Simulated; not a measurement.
# CsI: the cell at several levels of theory

The task here is to estimate one member of a computed series from the others.

Program: an electronic-structure code. PAW datasets, plane waves, zero pressure. No spin polarisation and no zero-point or thermal motion.

## Starting point

It is cubic, Fm-3m (No. 225); a = 7.810 Å in the conventional setting, 59.55 Å³ an atom. Cs has 6 I at 3.91 Å; I has 6 Cs at 3.91 Å.

The structure in full:

```cif
data_structure
_symmetry_space_group_name_H-M 'Fm-3m'
_symmetry_Int_Tables_number 225
_cell_length_a 7.8102
_cell_length_b 7.8102
_cell_length_c 7.8102
_cell_angle_alpha 90.000
_cell_angle_beta 90.000
_cell_angle_gamma 90.000
_cell_volume 476.41
loop_
_atom_site_label
_atom_site_type_symbol
_atom_site_symmetry_multiplicity
_atom_site_Wyckoff_symbol
_atom_site_fract_x
_atom_site_fract_y
_atom_site_fract_z
_atom_site_occupancy
Cs1 Cs 4 a 0.00000 0.00000 0.00000 1
I1 I 4 b 0.50000 0.00000 0.00000 1
```

Set-up of the first run:

input.yaml reads:

```yaml
crystal:
  lattice:
    - [0.0, 3.905081252, 3.905081252]
    - [3.905081252, 0.0, 3.905081252]
    - [3.905081252, 3.905081252, 0.0]
  atoms:
    - { symbol: Cs, position: [0.0, 0.0, 0.0] }
    - { symbol: I, position: [0.5, 0.5, 0.5] }
kpoints:
  mp_grid: { grid: [6, 6, 6] }
hamiltonian:
  xc: pbe
scf:
  occupations: { method: fermi_dirac, width: 0.02 }
relax:
  f_tol: 0.005
  cell: {}
output:
  write_density: true
  write_potential: true
  elf: true
  volumetric_format: npy
```

On the command line:

```sh
$ dft run input.yaml --threads 2 --pin off --max-ram 2211MiB --backend cpu --events-out ev --progress --plain --runs-dir out
```

Among the steps run: Relaxation with PBE; r2SCAN: cell and atoms; Relaxation with PBEsol; Relaxing with LDA; Relaxing with HSE06.

One of the session's tables, all rows but one given; the rest of the session is left out.

It belongs to the step «The cells side by side». 

```
 level  a (Å)  volume (Å³/atom)
   PBE  7.855            60.575
r2SCAN  7.786            58.989
PBEsol  7.638            55.696
   LDA  7.459            51.866
 HSE06      ?                 ?
```

**Question.** Estimate the row for HSE06.

**Answer.** a (Å): 7.817; volume (Å³/atom): 59.697. In the column «a (Å)» it lies between r2SCAN (7.786) and PBE (7.855).

The first relaxation changed the volume by +1.7 % from the start. LDA gives the smallest cell and PBE the largest; they differ by 16.8 % in volume, a mean of 5.3 % in length. The meshes differ: PBE 6×6×6, r2SCAN 6×6×6, PBEsol 6×6×6, LDA 6×6×6, HSE06 4×4×4.

Wall-clock times with 2 atoms in the input: PBE relaxation, 4.7 s; LDA relaxation, 5.1 s; PBEsol relaxation, 5.2 s; r2SCAN relaxation, 13 s; HSE06 relaxation, 87 s. They ran on 2 threads of Arm Neoverse V1. This isn't a like-for-like benchmark. The hosts were shared with other jobs. The program was a development build.
